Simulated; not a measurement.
**Calculated Sn-119 Mössbauer parameters for SnC2O4**

Cell: a computed structure from the Materials Project (it need not be an observed phase).

Space group C2/c (No. 15); a = 10.5613, b = 5.7992, c = 8.5011 Å, β = 125.19°.

| site | Wyckoff | site symmetry | x | y | z |
| --- | --- | --- | --- | --- | --- |
| Sn | 4e | 2 | 0.5000 | 0.3983 | 0.2500 |
| C | 8f | 1 | 0.3013 | 0.2049 | 0.4684 |
| O7 | 8f | 1 | 0.5699 | 0.6920 | 0.4627 |
| O11 | 8f | 1 | 0.2520 | 0.0368 | 0.3541 |

One atom of each set is listed; the run and its k-mesh use a cell of 14 atoms with edges of 6.02, 6.02, 8.50 Å.

Level of theory: DFT, r2SCAN, plane waves and PAW, scalar-relativistic, 500 eV cutoff, Γ-centred 6×6×5 k-points, Fermi–Dirac smearing 0.05 eV.

Isomer shifts (against SnO₂) follow from the electron density at the nucleus, δ = α(ρ − ρ₀), with α = 0.093 mm s⁻¹ a₀³ and ρ₀ = 183072.84 a₀⁻³ from a line fitted to 8 measured compounds at this level of theory (rms miss 0.14 mm/s). ΔE_Q = ½eQV_zz(1 + η²/3)^½ with Q = -0.132 b for the 23.9 keV state.

Problem. Where do the absorption lines lie?

Solution. Sn (2 atoms a cell): δ = 3.66, |ΔE_Q| = 1.71 mm/s, a doublet at 2.80 and 4.52 mm/s.

At this cell the principal stresses reach 5 GPa in size with r2SCAN, which can matter for small gradients. The largest force is 0.9 eV/Å, so the atoms aren't at the calculated equilibrium and relaxing them would move these values. Without spin–orbit coupling (the program notes it for Sn) the gradients can shift by some per cent, and by up to a factor of two, as the program warns. With these PAW files V_zz is typically within 2 to 3 % of all-electron values, but misses above 10 % occur on Sn. Shifts outside the range of the fitted compounds (-0.5 to 3.2 mm/s for Sn) are extrapolations.

Hardware: 1 thread of Arm Neoverse V2 (aarch64; 8 cores open to the job, memory cap 2.5 GiB, no GPU), a shared host with a load of 0.4 a core. Wall time 1.8 min, CPU time 1.8 min, peak memory 1.3 GiB.
